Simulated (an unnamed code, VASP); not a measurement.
This is a calculation of CdO (Monteponite) for VASP 6.6.1.

File INCAR:

```
PREC     = Accurate       # precision mode
ENCUT    = 600            # plane-wave cutoff, eV
EDIFF    = 1E-7           # SCF threshold, eV
ISMEAR   = -1             # smearing method
SIGMA    = 0.05           # smearing width, eV
LREAL    = False          # projectors in reciprocal space
LASPH    = True           # aspherical terms in the spheres
NELM     = 80             # most SCF steps
ALGO     = Normal         # electronic algorithm
ISIF     = 3              # what is computed and relaxed
LWAVE    = False          # write WAVECAR
LCHARG   = False          # write CHGCAR
GGA      = RE             # functional
IVDW     = 12             # dispersion correction
IBRION   = 2              # ionic algorithm
NSW      = 60             # ionic steps
EDIFFG   = -0.02          # ionic threshold
```

The input KPOINTS:

```
regular mesh
0
Gamma
  10 10 10
```

File POSCAR:

```
CdO
1.0
    0.0000000000      2.3495000000      2.3495000000
    2.3495000000      0.0000000000      2.3495000000
    2.3495000000      2.3495000000      0.0000000000
Cd O
1 1
Direct
    0.0000000000      0.0000000000      0.0000000000
    0.5000000000      0.5000000000      0.5000000000
```

Potentials or basis: VASP PAW PBE potentials, release 64 (Cd, O).

Launch:

```sh
$ cat potpaw_PBE.64/Cd/POTCAR potpaw_PBE.64/O/POTCAR > POTCAR
$ mpirun -np 1 vasp_std > vasp.out
```

Question: Translate it to the unnamed code. Potentials there: unnamed-code PAW.

Answer: As run (the cutoff follows the program's own potentials):

The input input.yaml:

```yaml
crystal:
  lattice:
    - [0.0, 2.3495, 2.3495]
    - [2.3495, 0.0, 2.3495]
    - [2.3495, 2.3495, 0.0]
  atoms:
    - { symbol: Cd, position: [0.0, 0.0, 0.0] }
    - { symbol: O, position: [0.5, 0.5, 0.5] }
hamiltonian:
  xc: revpbe
  pseudopotentials: { kind: paw }
  dispersion: d3bj
kpoints:
  mp_grid: { grid: [10, 10, 10] }
scf:
  occupations: { method: fermi_dirac, width: 0.05 }
output:
  forces: true
  stress: true
relax:
  f_tol: 0.01
  max_steps: 40
  cell: { stress_tol: 0.05 }
```

Potentials or basis: unnamed-code PAW.

Run with:

```sh
$ dft run input.yaml --threads 2 --pin off --max-ram 5632MiB --backend cpu --events-out ev --progress --plain --runs-dir out
```

Both were run:

|  | VASP | unnamed code | unnamed code less VASP |
| --- | --- | --- | --- |
| relaxed volume (Å³/atom) | 13.32 | 13.20 | -0.114 |
| relaxed cell length with the largest relative difference (Å) | 3.352 | 3.343 | -0.0096 |
| energy change over the relaxation (meV/atom) | -4 | -2 | +2.2 |

The two sets of potentials don't hold the same shells in valence.

Caveats: the PAW data sets were made with another functional, which shifts forces and pressure a little (VASP); pairwise dispersion overbinds metals, which lowers pressure and volume (VASP); the plane-wave basis is chosen anew once the cell has moved, so the energies of steps on either side of that aren't comparable (unnamed code); the pressure holds a Pulay correction of +0.5 GPa for the finite cutoff (unnamed code); the PAW data sets come from PBE, with cores solved anew for the run's functional, which leaves a small shift of forces and pressure (unnamed code). Zero-point motion and thermal expansion aren't in these numbers.

How long it took:

|  | VASP | unnamed code |
| --- | --- | --- |
| wall time | not given | 4.1 s |
| run on | 1 core | 2 threads |
| processor | Intel Xeon 6975P-C (Granite Rapids) | Arm Neoverse V1 |
| launch command | `mpirun -np 1 vasp_std > vasp.out` | `dft run input.yaml --threads 2 --pin off --max-ram 5632MiB --backend cpu --events-out ev --progress --plain --runs-dir out` |

Each run was timed once on a host shared with other jobs, which can slow it. The unnamed code's time covers its whole relaxation, of 6 steps. The unnamed code was a development build. These times show the scale of the cost.
